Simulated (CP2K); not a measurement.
# TiS2 (P-3m1) in CP2K: equation of state

How stiff is TiS2 in PBE, and what volume does it want? The cell is scaled to several volumes.

Program: CP2K 2026.2. These are calculated values, not measurements. Logs are shortened: lines on timing, memory, paths and dates and some standing lists are left out, and cuts for length are marked.

### 1 The structure

Symmetry: P-3m1, No. 164, trigonal system. The conventional cell has a = 3.412 Å, b = 3.412 Å, c = 5.695 Å, α = 90.00°, β = 90.00°, γ = 120.00°. Around Ti (site symmetry -3m) lie 6 S at 2.43 Å. S (site symmetry 3m) is surrounded by 3 Ti at 2.43 Å.

### 2 Single point, PBE, 19.14 Å³/atom

Input file tis2_eos.inp:

```
&GLOBAL
  PROJECT tis2_eos
  RUN_TYPE ENERGY_FORCE
  PRINT_LEVEL LOW
&END GLOBAL
&FORCE_EVAL
  METHOD QS
  STRESS_TENSOR ANALYTICAL
  &DFT
    BASIS_SET_FILE_NAME BASIS_MOLOPT_UZH
    POTENTIAL_FILE_NAME POTENTIAL_UZH
    &MGRID
      CUTOFF 450
      REL_CUTOFF 60
      NGRIDS 5
    &END MGRID
    &QS
      METHOD GPW
      EPS_DEFAULT 1.0E-10
    &END QS
    &KPOINTS
      SCHEME MONKHORST-PACK 9 9 5
      GAMMA_CENTERED T
      SYMMETRY T
      SYMMETRY_BACKEND SPGLIB
    &END KPOINTS
    &SCF
      SCF_GUESS ATOMIC
      EPS_SCF 1.0E-6
      MAX_SCF 100
      ADDED_MOS 15
      CHOLESKY OFF
      EPS_EIGVAL 1.0E-7
      &DIAGONALIZATION ON
        ALGORITHM STANDARD
      &END DIAGONALIZATION
      &MIXING ON
        METHOD BROYDEN_MIXING
        ALPHA 0.4
        BETA 1.5
        NBUFFER 8
      &END MIXING
      &SMEAR ON
        METHOD FERMI_DIRAC
        ELECTRONIC_TEMPERATURE [K] 580.226
      &END SMEAR
    &END SCF
    &XC
      &XC_FUNCTIONAL
        &GGA_X_PBE
        &END GGA_X_PBE
        &GGA_C_PBE
        &END GGA_C_PBE
      &END XC_FUNCTIONAL
    &END XC
    &PRINT
      &KPOINTS ON
      &END KPOINTS
      &MULLIKEN ON
      &END MULLIKEN
      &MO ON
        ENERGIES T
        OCCUPATION_NUMBERS T
        &EACH
          QS_SCF 0
        &END EACH
        ADD_LAST NUMERIC
      &END MO
    &END PRINT
  &END DFT
  &SUBSYS
    &CELL
      A 3.4120000000 0.0000000000 0.0000000000
      B -1.7060000000 2.9548786777 0.0000000000
      C 0.0000000000 0.0000000000 5.6950000000
      PERIODIC XYZ
    &END CELL
    &COORD
      Ti  0.0000000000 0.0000000000 0.0000000000
      S   1.7060000002 0.9849595591 4.2712500000
      S   -0.0000000002 1.9699191186 1.4237500000
    &END COORD
    &KIND Ti
      BASIS_SET TZVP-MOLOPT-PBE-GTH-q12
      POTENTIAL GTH-PBE-q12
    &END KIND
    &KIND S
      BASIS_SET TZVP-MOLOPT-PBE-GTH-q6
      POTENTIAL GTH-PBE-q6
    &END KIND
    &PRINT
      &ATOMIC_COORDINATES ON
      &END ATOMIC_COORDINATES
      &CELL ON
      &END CELL
    &END PRINT
  &END SUBSYS
  &PRINT
    &FORCES ON
    &END FORCES
    &STRESS_TENSOR ON
    &END STRESS_TENSOR
  &END PRINT
&END FORCE_EVAL
```

Potentials or basis: POTENTIAL_UZH Ti GTH-PBE-q12, S GTH-PBE-q6; TZVP-MOLOPT-PBE-GTH basis.

Launch:

```console
OMP_NUM_THREADS=1 cp2k.psmp -i tis2_eos.inp -o tis2_eos.out
```

tis2_eos.out:

```text

 CP2K| version string:                                       CP2K version 2026.2
 CP2K| Input file name                                              tis2_eos.inp

 GLOBAL| Force Environment number                                              1
 GLOBAL| Basis set file name                                    BASIS_MOLOPT_UZH
 GLOBAL| Potential file name                                       POTENTIAL_UZH
 GLOBAL| MM Potential file name                                     MM_POTENTIAL
 GLOBAL| Coordinate file name                                      __STD_INPUT__
 GLOBAL| Method name                                                        CP2K
 GLOBAL| Project name                                                   tis2_eos
 GLOBAL| Run type                                                   ENERGY_FORCE
 GLOBAL| FFT library                                                       FFTW3
[... 6 lines left out ...]
 GLOBAL| Total number of message passing processes                             1
 GLOBAL| Number of threads for this process                                    1
 GLOBAL| CPU model name                                                  UNKNOWN

 CELL| Volume [angstrom^3]:                                            57.417252
 CELL| Vector a [angstrom]:       3.412     0.000     0.000   |a| =     3.412000
 CELL| Vector b [angstrom]:      -1.706     2.955     0.000   |b| =     3.412000
 CELL| Vector c [angstrom]:       0.000     0.000     5.695   |c| =     5.695000
 CELL| Angle (b,c), alpha [degree]:                                    90.000000
 CELL| Angle (a,c), beta  [degree]:                                    90.000000
 CELL| Angle (a,b), gamma [degree]:                                   120.000000
 CELL| Numerically orthorhombic:                                              NO
 CELL| Periodicity                                                           XYZ

 CELL_REF| Volume [angstrom^3]:                                        57.417252
 CELL_REF| Vector a [angstrom     3.412     0.000     0.000   |a| =     3.412000
 CELL_REF| Vector b [angstrom    -1.706     2.955     0.000   |b| =     3.412000
 CELL_REF| Vector c [angstrom     0.000     0.000     5.695   |c| =     5.695000
 CELL_REF| Angle (b,c), alpha [degree]:                                90.000000
 CELL_REF| Angle (a,c), beta  [degree]:                                90.000000
 CELL_REF| Angle (a,b), gamma [degree]:                               120.000000
 CELL_REF| Numerically orthorhombic:                                          NO
 CELL_REF| Periodicity                                                       XYZ
[... 10 lines left out ...]

  Total number of            - Atomic kinds:                                   2
                             - Atoms:                                          3
                             - Shell sets:                                     3
                             - Shells:                                        25
                             - Primitive Cartesian functions:                 14
                             - Cartesian basis functions:                     77
                             - Spherical basis functions:                     69

  Maximum angular momentum of- Orbital basis functions:                        3
                             - Local part of the GTH pseudopotential:          2
                             - Non-local part of the GTH pseudopotential:      3

[... 108 lines left out ...]
     9 Broy./Diag. 0.40E+00    2.2     0.00110772       -78.6446185217 -4.69E-02
    10 Broy./Diag. 0.40E+00    2.2     0.00041200       -78.6363545772  8.26E-03
    11 Broy./Diag. 0.40E+00    2.1     0.00029480       -78.6384952093 -2.14E-03
    12 Broy./Diag. 0.40E+00    2.2     0.00002596       -78.6353130760  3.18E-03
    13 Broy./Diag. 0.40E+00    2.2     0.00001444       -78.6350792654  2.34E-04
    14 Broy./Diag. 0.40E+00    2.1     0.00000513       -78.6350423476  3.69E-05
    15 Broy./Diag. 0.40E+00    2.1     0.00000147       -78.6350760220 -3.37E-05
    16 Broy./Diag. 0.40E+00    2.1     0.00000092       -78.6350915926 -1.56E-05

  *** SCF run converged in    16 steps ***

  Electronic density on regular grids:        -23.9999999991        0.0000000009
  Core density on regular grids:               23.9999999982       -0.0000000018
  Total charge density on r-space grids:       -0.0000000009
  Total charge density g-space grids:          -0.0000000009

  Overlap energy of the core charge distribution:               0.00000000000005
  Self energy of the core charge distribution:               -154.97196873912523
  Core Hamiltonian energy:                                     37.69587934027296
  Hartree energy:                                              50.46854445388973
  Exchange-correlation energy:                                -11.82735928902031
  Electronic entropic energy:                                  -0.00018735927742
  Fermi energy:                                                 0.22559407788393

  Total energy:                                               -78.63509159264315
  Total energy (extrapolated to T->0):                        -78.63499791300444

 MO| EIGENVALUES AND OCCUPATION NUMBERS FOR K POINT 1
 MO|
 MO|  Index      Eigenvalue [a.u.]        Eigenvalue [eV]             Occupation
 MO|      1              -1.892244             -51.490590               2.000000
 MO|      2              -1.022237             -27.816491               2.000000
 MO|      3              -1.019113             -27.731487               2.000000
 MO|      4              -1.018255             -27.708134               2.000000
 MO|      5              -0.220162              -5.990905               2.000000
 MO|      6              -0.209549              -5.702116               2.000000
[... 455 lines left out ...]
 MO|     26               0.793637              21.595974               0.000000
 MO|     27               0.838154              22.807320               0.000000
 MO| Sum:                                                              24.000021
 MO| E(Fermi):            0.225594 a.u.          6.138727 eV

 [... the levels of further k-points ...]

 !-----------------------------------------------------------------------------!
                     Mulliken Population Analysis

 #  Atom  Element  Kind  Atomic population                           Net charge
       1     Ti       1         11.854767                              0.145233
       2     S        2          6.072617                             -0.072617
       3     S        2          6.072616                             -0.072616
 # Total charge                             24.000000                  0.000000

 !-----------------------------------------------------------------------------!

 ENERGY| Total FORCE_EVAL ( QS ) energy [hartree]            -78.635093198210768

 FORCES| Atomic forces [hartree/bohr]
 FORCES|   Atom     x               y               z               |f|
 FORCES|      1 -3.39178556E-10  3.38340435E-09  7.65493115E-09   8.37618278E-09
 FORCES|      2 -3.45767569E-08  2.61006551E-08  1.60219963E-03   1.60219963E-03
 FORCES|      3  3.49182311E-08 -2.94884051E-08 -1.60220727E-03   1.60220727E-03
 FORCES| Sum     2.29569138E-12 -4.34572107E-12  1.43004699E-11
 FORCES| Total atomic force                                       1.51214725E-11

 STRESS| Analytical stress tensor [bar]
 STRESS|                        x                   y                   z
 STRESS|      x        2.14220684199E+03   5.72978590541E+00   1.45435769109E-01
 STRESS|      y        5.72978590541E+00   2.14852463423E+03   4.16788002845E-01
 STRESS|      z        1.45435769109E-01   4.16788002845E-01   1.32592188307E+04
 STRESS| 1/3 Trace                                             5.84998343563E+03
 STRESS| Determinant                                           6.10262349953E+10

 STRESS| Eigenvectors and eigenvalues of the analytical stress tensor [bar]
 STRESS|                        1                   2                   3
 STRESS| Eigenvalues   2.13882287329E+03   2.15190858539E+03   1.32592188482E+04
 STRESS|      x           0.861045802528      0.508527409072      0.000013101609
 STRESS|      y          -0.508527409181      0.861045801746      0.000037519084
 STRESS|      z           0.000007798397     -0.000038968177      0.999999999210
```

Wall time 40 s (1 thread of Arm Neoverse V1, shared host); peak memory 0.31 GiB.

Results:

* Free energy: -2139.7697 eV
* Pressure: 0.6 GPa
* Largest force: 0.082 eV/Å
* Band gap on the k mesh: none (metal or under the smearing width)
* Mulliken charges: Ti +0.15; S -0.07 e

Caveat: Mulliken charges move with the basis; the basis of atomic orbitals isn't converged, which shifts pressures, moduli and gaps.

### 3 Single point, PBE, 18.76 Å³/atom (volume scaled by 0.98)

tis2_eos.inp, as its differences from that of step 2:

```diff
@@ -11,2 +11,3 @@
     POTENTIAL_FILE_NAME POTENTIAL_UZH
+    WFN_RESTART_FILE_NAME previous-RESTART.kp
     &MGRID
@@ -27,3 +28,3 @@
     &SCF
-      SCF_GUESS ATOMIC
+      SCF_GUESS RESTART
       EPS_SCF 1.0E-6
@@ -72,5 +73,5 @@
     &CELL
-      A 3.4120000000 0.0000000000 0.0000000000
-      B -1.7060000000 2.9548786777 0.0000000000
-      C 0.0000000000 0.0000000000 5.6950000000
+      A 3.3890999812 0.0000000000 0.0000000000
+      B -1.6945499906 2.9350466796 0.0000000000
+      C 0.0000000000 0.0000000000 5.6567773718
       PERIODIC XYZ
@@ -79,4 +80,4 @@
       Ti  0.0000000000 0.0000000000 0.0000000000
-      S   1.7060000002 0.9849595591 4.2712500000
-      S   -0.0000000002 1.9699191186 1.4237500000
+      S   1.6945499908 0.9783488931 4.2425830288
+      S   -0.0000000002 1.9566977865 1.4141943429
     &END COORD
```

Potentials or basis: POTENTIAL_UZH Ti GTH-PBE-q12, S GTH-PBE-q6; TZVP-MOLOPT-PBE-GTH basis.

Launch:

```console
OMP_NUM_THREADS=1 cp2k.psmp -i tis2_eos.inp -o tis2_eos.out
```

Wall time 33 s (1 thread of Arm Neoverse V1, shared host); peak memory 0.32 GiB.

The run converged. Its results:

```yaml
Free_energy: -2139.7581 eV
Pressure: 2.7 GPa
Largest_force: 0.147 eV/Å
Band_gap_on_the_k_mesh: none (metal or under the smearing width)
Mulliken_charges: Ti +0.12; S -0.06 e
```

Caveat: Mulliken charges move with the basis; the basis of atomic orbitals isn't converged, which shifts pressures, moduli and gaps.

### 4 Single point, PBE, 19.52 Å³/atom (volume scaled by 1.02)

tis2_eos.inp, as its differences from that of step 3:

```diff
@@ -73,5 +73,5 @@
     &CELL
-      A 3.3890999812 0.0000000000 0.0000000000
-      B -1.6945499906 2.9350466796 0.0000000000
-      C 0.0000000000 0.0000000000 5.6567773718
+      A 3.4345966850 0.0000000000 0.0000000000
+      B -1.7172983425 2.9744479810 0.0000000000
+      C 0.0000000000 0.0000000000 5.7327163309
       PERIODIC XYZ
@@ -80,4 +80,4 @@
       Ti  0.0000000000 0.0000000000 0.0000000000
-      S   1.6945499908 0.9783488931 4.2425830288
-      S   -0.0000000002 1.9566977865 1.4141943429
+      S   1.7172983427 0.9914826602 4.2995372482
+      S   -0.0000000002 1.9829653208 1.4331790827
     &END COORD
```

Launch:

```console
OMP_NUM_THREADS=1 cp2k.psmp -i tis2_eos.inp -o tis2_eos.out
```

Run time: 31 s. Hardware: 1 thread of Arm Neoverse V1, shared host; peak memory 0.31 GiB.

Results (log left out):

```
Free energy            : -2139.7670 eV
Pressure               : -1.3 GPa
Largest force          : 0.295 eV/Å
Band gap on the k mesh : none (metal or under the smearing width)
Mulliken charges       : Ti +0.17; S -0.08 e
```

Caveat: Mulliken charges move with the basis; this functional lacks dispersion, which binds the layers, so the pressure and a relaxed spacing across them are unreliable; the basis of atomic orbitals isn't converged, which shifts pressures, moduli and gaps.

[end of part 1 of 2]
